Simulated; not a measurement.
Cell and atoms are relaxed with the symmetry kept. Start:

```cif
data_structure
_symmetry_space_group_name_H-M 'Pnnm'
_symmetry_Int_Tables_number 58
_cell_length_a 5.1823
_cell_length_b 6.3168
_cell_length_c 3.8403
_cell_angle_alpha 90.000
_cell_angle_beta 90.000
_cell_angle_gamma 90.000
_cell_volume 125.71
loop_
_atom_site_label
_atom_site_type_symbol
_atom_site_symmetry_multiplicity
_atom_site_Wyckoff_symbol
_atom_site_fract_x
_atom_site_fract_y
_atom_site_fract_z
_atom_site_occupancy
Ni1 Ni 2 a 0.00000 0.00000 0.00000 1
Sb1 Sb 4 g 0.21890 0.35930 0.00000 1
```

Method: DFT PBE, scalar-relativistic, plane waves, PAW.

Plane waves to 420 eV, a k mesh through Γ of 8×6×10 on the computed 6-atom cell and Gaussian smearing (0.10 eV); no spin polarisation.

**Question.** What does it relax to?

**Answer.** The volume increases by 0.68 Å³/atom to 21.64 Å³/atom, and the energy falls by 6.4 meV/atom. Final structure:
```
Ni Sb
1.0
     5.24086    0.00000    0.00000
     0.00000    6.36828    0.00000
     0.00000    0.00000    3.88966
Ni Sb
2 4
Direct
  0.00000 0.00000 0.00000
  0.50000 0.50000 0.50000
  0.21989 0.35884 0.00000
  0.78011 0.64116 0.00000
  0.71989 0.14116 0.50000
  0.28011 0.85884 0.50000
```

 Spin polarisation was left out, and a magnetic state may lie lower.

Run time: the PBE cell relaxation behind this (6 atoms in its input) took 5.4 min on one thread (processor not recorded). The program was a development build.
